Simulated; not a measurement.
Stress against strain in ZrPt3

```
CELL_PARAMETERS angstrom
3.99000 0.00000 0.00000
0.00000 3.99000 0.00000
0.00000 0.00000 3.99000
ATOMIC_POSITIONS crystal
Zr 0.00000 0.00000 0.00000
Pt 0.00000 0.50000 0.50000
Pt 0.50000 0.00000 0.50000
Pt 0.50000 0.50000 0.00000
```

Atoms are numbered in the order listed.

The cell comes from COD entry 1522858, which wasn't checked; take it as a given geometry.

No spin–orbit coupling, which matters for the heavy atoms here.

These are results of DFT, LDA, all-electron LAPW, scalar-relativistic, not measurements.

Sampling and basis: a Γ-centred 9×9×9 k mesh, Fermi–Dirac smearing of 0.08 eV, basis error target 1 meV/atom, no spin polarisation.

The strain is applied along the Cartesian axes of the cell as listed (the other components stay zero). Fractional coordinates are held (clamped ions).

σ is the change of stress from the unstrained cell, whose pressure is -3.55 GPa (positive in compression); in σ tension is positive, so slopes are stress–strain coefficients at that pressure. In a metal the k mesh adds noise.

Only quantities that a quadratic follows smoothly over the whole series are listed; rougher ones are left out.

```csv
εxx = εyy,σzz (GPa),σxx (GPa)
-0.0200,-8.17,-12.61
0.0000,0.00,0.00
0.0100,3.53,5.26
0.0200,6.72,9.91
```

(1) Fit the series and read off the stiffness at zero strain.

(2) One run, at εxx = εyy = -0.0100, is withheld. Predict its row.

Results:

(1) Least-squares fits y = p0 + p1 x + p2 x² to the rows give σzz (GPa): p1 = 372, p2 = -1800; σxx (GPa): p1 = 563, p2 = -3300. So 2 C12 = 372 GPa and C11 + C12 = 563 GPa.

(2) The fits give -3.91, -5.98; the run gave -3.89, -5.93.

Timing: 5 timed runs behind this (inputs of 4 atoms) took 3.5 to 4 min of wall time each (median 3.6 min), on one thread of Arm Neoverse V1 or Arm Neoverse V2. Launch command: `dft run input.yaml --threads 1 --pin off --max-ram 4096MiB --backend cpu --events-out ev --progress --plain --runs-dir out`. The hosts were shared with other jobs. The program was a development build.
